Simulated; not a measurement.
# Ni3Pt (Pm-3m): equation of state

The task here is to estimate one member of a computed series from the others.

Method: DFT PBE, scalar-relativistic, plane waves, PAW.

Spin polarisation is switched off on purpose; where the compound carries moments, volume, stiffness and gap are then not the real material's.

### Starting point

Symmetry: Pm-3m, No. 221, cubic system. The conventional cell has a = 3.643 Å, b = 3.643 Å, c = 3.643 Å, α = 90.00°, β = 90.00°, γ = 90.00°. Around Ni (site symmetry 4/mmm) lie 8 Ni at 2.58 Å and 4 Pt at 2.58 Å. Pt (site symmetry m-3m) has 12 Ni at 2.58 Å as nearest neighbours.

Structure file:

```cif
data_structure
_symmetry_space_group_name_H-M 'Pm-3m'
_symmetry_Int_Tables_number 221
_cell_length_a 3.6433
_cell_length_b 3.6433
_cell_length_c 3.6433
_cell_angle_alpha 90.000
_cell_angle_beta 90.000
_cell_angle_gamma 90.000
_cell_volume 48.36
loop_
_atom_site_label
_atom_site_type_symbol
_atom_site_symmetry_multiplicity
_atom_site_Wyckoff_symbol
_atom_site_fract_x
_atom_site_fract_y
_atom_site_fract_z
_atom_site_occupancy
Ni1 Ni 3 c 0.50000 0.00000 0.50000 1
Pt1 Pt 1 a 0.00000 0.00000 0.00000 1
```

An earlier run at PBE left this cell at 12.090 Å³/atom and -0.01 GPa (12×12×12 mesh).

Volume factors to run: 0.980, 1.020, 0.960, 1.040.

The first run:

input.yaml reads:

```yaml
crystal:
  lattice:
    - [3.6188168426, 0.0, 0.0]
    - [0.0, 3.6188168426, 0.0]
    - [0.0, 0.0, 3.6188168426]
  atoms:
    - { symbol: Ni, position: [0.5, 0.0, 0.5] }
    - { symbol: Ni, position: [0.0, 0.5, 0.5] }
    - { symbol: Ni, position: [0.5, 0.5, 0.0] }
    - { symbol: Pt, position: [0.0, 0.0, 0.0] }
basis:
  ecutwfc: 420
  ecutrho_ratio: 4
kpoints:
  mp_grid: { grid: [12, 12, 12] }
hamiltonian:
  xc: pbe
scf:
  occupations: { method: gaussian, width: 0.05 }
output:
  forces: true
  stress: true
  eigenvalues: true
```

Launch:

```sh
dft run input.yaml --threads 1 --pin off --max-ram 2560MiB --backend cpu --events-out ev --progress --plain --runs-dir out
```

Steps of the session up to this table: Volume × 0.980; Scaling the volume by 1.020; At 0.960 of the relaxed volume; Volume × 1.040.

One of the session's tables, all rows but one given; the rest of the session is left out.

It belongs to the step «The fit». 

| volume (Å³/atom) | energy (meV/atom) | pressure (GPa) |
| --- | --- | --- |
| 11.606 | 13.93 | 9.72 |
| 11.848 | 3.30 | 4.57 |
| 12.090 | 0.00 | -0.01 |
| 12.331 | ? | ? |
| 12.573 | 12.17 | -7.65 |

Estimate the missing values for volume (Å³/atom) = 12.331.

Worked estimate for «energy (meV/atom)». A straight line through the neighbours (12.090, 0.00) and (12.573, 12.17) gives 0.00 + (12.17 − 0.00) × (12.331 − 12.090) / (12.573 − 12.090) = 6.07; a parabola fitted to 3 rows on both sides gives 2.95.

**Answer.** energy (meV/atom): 3.21; pressure (GPa): -4.06. In «energy (meV/atom)» the line misses by +2.86 and the parabola by -0.26.

Run times: 5 of the runs behind this (inputs of 4 atoms) took 9 to 73 s of wall time each (median 9.3 s), on one thread of Arm Neoverse V1. The hosts were shared, and the program was a development build.
